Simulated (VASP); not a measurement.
# MnRh (Pm-3m) in VASP: equation of state, part 2 of 2

VASP 6.6.1. The steps go on from the part before.

## Step 7: Equation of state, PBEsol, collinear spin, ferromagnetic start, 14.95 Å³/atom (volume scaled by 1.06)

The input, INCAR:

```
SYSTEM = MnRh
ALGO = Normal
EDIFF = 1E-7
ENCUT = 520
GGA = PS
ISIF = 2
ISMEAR = -1
ISPIN = 2
LASPH = .True.
LCHARG = .False.
LMAXMIX = 4
LORBIT = 11
LREAL = .False.
LWAVE = .False.
MAGMOM = 0.6 4
NBANDS = 25
NELM = 120
PREC = Accurate
SIGMA = 0.05
```

The input, KPOINTS:

```
k-points
0
Gamma
  9 9 9
  0 0 0
```

The input, POSCAR:

```
MnRh
1.0
    3.1037014315      0.0000000000      0.0000000000
    0.0000000000      3.1037014315      0.0000000000
    0.0000000000      0.0000000000      3.1037014315
Rh Mn
1 1
Direct
    0.5000000000      0.5000000000      0.5000000000
    0.0000000000      0.0000000000      0.0000000000
```

Potentials or basis: VASP PAW PBE potentials, release 64 (Rh_pv, Mn_pv).

Launch:

```bash
$ cat potpaw_PBE.64/Rh_pv/POTCAR potpaw_PBE.64/Mn_pv/POTCAR > POTCAR
$ mpirun -np 1 vasp_std > vasp.out
```

OUTCAR:

```text
SYSTEM = MnRh
   EDIFF = 1E-7
   ENCUT = 520
   GGA = PS
   ISIF = 2
   ISMEAR = -1
   ISPIN = 2
   LASPH = .True.
   LORBIT = 11
   LREAL = .False.
   NELM = 120
   PREC = Accurate

 Found     35 irreducible k-points:

 Following reciprocal coordinates:
            Coordinates               Weight
  0.000000  0.000000  0.000000      1.000000
  0.111111  0.000000  0.000000      6.000000
  0.222222  0.000000  0.000000      6.000000
  0.333333  0.000000  0.000000      6.000000
  0.444444  0.000000  0.000000      6.000000
  0.111111  0.111111  0.000000     12.000000
   k-points           NKPTS =     35   k-points in BZ     NKDIM =     35   number of bands    NBANDS=     25
   number of dos      NEDOS =    301   number of ions     NIONS =      2
   total plane-waves  NPLWV =  13824
   dimension x,y,z NGX =    24 NGY =   24 NGZ =   24
   dimension x,y,z NGXF=    48 NGYF=   48 NGZF=   48
   ions per type =               1   1
   NGX,Y,Z   is equivalent  to a cutoff of  12.86, 12.86, 12.86 a.u.
   NGXF,Y,Z  is equivalent  to a cutoff of  25.71, 25.71, 25.71 a.u.
 SYSTEM =  MnRh
   PREC   = accura    normal or accurate (medium, high low for compatibility)
   ISTART =      0    job   : 0-new  1-cont  2-samecut
   ICHARG =      2    charge: 1-file 2-atom 10-const
   ISPIN  =      2    spin polarized calculation?
[... 406 lines left out ...]

  FORCE on cell =-STRESS in cart. coord.  units (eV):
  Direction    XX          YY          ZZ          XY          YZ          ZX
  --------------------------------------------------------------------------------------
  -------------------------------------------------------------------------------------
  Total       -3.3508323     -3.3508323     -3.3508323     -0.0000000      0.0000000      0.0000000
  in kB     -179.5657335   -179.5657335   -179.5657335     -0.0000000      0.0000000      0.0000000
  external PRESSURE =    -179.5657335 kB  Pullay stress =       0.0000000 kB

 VOLUME and BASIS-vectors are now :
 -----------------------------------------------------------------------------
  energy-cutoff  :      520.00
  volume of cell :       29.90
      direct lattice vectors                 reciprocal lattice vectors
     3.103701432  0.000000000  0.000000000     0.322195940  0.000000000  0.000000000
     0.000000000  3.103701432  0.000000000     0.000000000  0.322195940  0.000000000
     0.000000000  0.000000000  3.103701432     0.000000000  0.000000000  0.322195940

 POSITION                                       TOTAL-FORCE (eV/Angst)
 -----------------------------------------------------------------------------------
      1.55185      1.55185      1.55185         0.000000      0.000000      0.000000
      0.00000      0.00000      0.00000         0.000000      0.000000      0.000000
 -----------------------------------------------------------------------------------
    total drift:                                0.000000      0.000000     -0.000000

  FREE ENERGIE OF THE ION-ELECTRON SYSTEM (eV)
  ---------------------------------------------------
  free  energy   TOTEN  =       -17.7925063908 eV

  energy  without entropy=      -17.7748268640  energy(sigma->0) =      -17.78366663

 total charge

# of ion       s       p       d       tot
------------------------------------------
    1        0.364   6.228   7.118  13.710
    2        0.333   6.248   4.899  11.481
--------------------------------------------------
tot          0.697  12.477  12.018  25.191

 magnetization (x)

# of ion       s       p       d       tot
------------------------------------------
    1       -0.019  -0.011   0.456   0.426
    2        0.021   0.015   3.526   3.563
--------------------------------------------------
tot          0.002   0.005   3.982   3.988
```

stdout:

```text
POSCAR found type information on POSCAR RhMn
 POSCAR found :  2 types and       2 ions
 scaLAPACK will be used
 -----------------------------------------------------------------------------
|                                                                             |
|                                                                             |
|     You enforced a specific xc type in the INCAR file but a different       |
|     I HOPE YOU KNOW WHAT YOU ARE DOING!                                     |
|                                                                             |
 -----------------------------------------------------------------------------

 LDA part: xc-table for (Slater+PW92), standard interpolation
 POSCAR, INCAR and KPOINTS ok, starting setup
 FFT: planning ... GRIDC
 FFT: planning ... GRID_SOFT
 FFT: planning ... GRID
 WAVECAR not read
 entering main loop
```

Hardware: 1 thread of Intel Xeon 6975P-C (Granite Rapids), shared host.

Results:

* Free energy: -17.7925 eV
* Pressure: -18.0 GPa
* Band gap on the k mesh: none (metal or under the smearing width)
* Net moment: 4.10 μB per cell
* Site moments: Rh +0.43; Mn +3.56 μB
* Valence electrons inside the program's atomic spheres: Rh 13.71; Mn 11.48

Caveat: the PAW data sets were made with another functional, which shifts forces and pressure a little.

## Step 8: Equation of state, PBEsol, collinear spin, ferromagnetic start

This step only gathers the single runs of the series.

What came out:

* Equilibrium volume: 13.35 Å³/atom
* Bulk modulus: 206 GPa
* Pressure derivative of the bulk modulus: 4.8

Energy against volume, from the lowest point:
```
volume (Å³/atom)  energy (meV/atom)
          13.257               0.00
          13.539               1.26
          13.821               9.68
          14.103              24.33
          14.385              44.50
          14.667              69.64
          14.949              99.12
```

Caveat: the PAW data sets were made with another functional, which shifts forces and pressure a little.
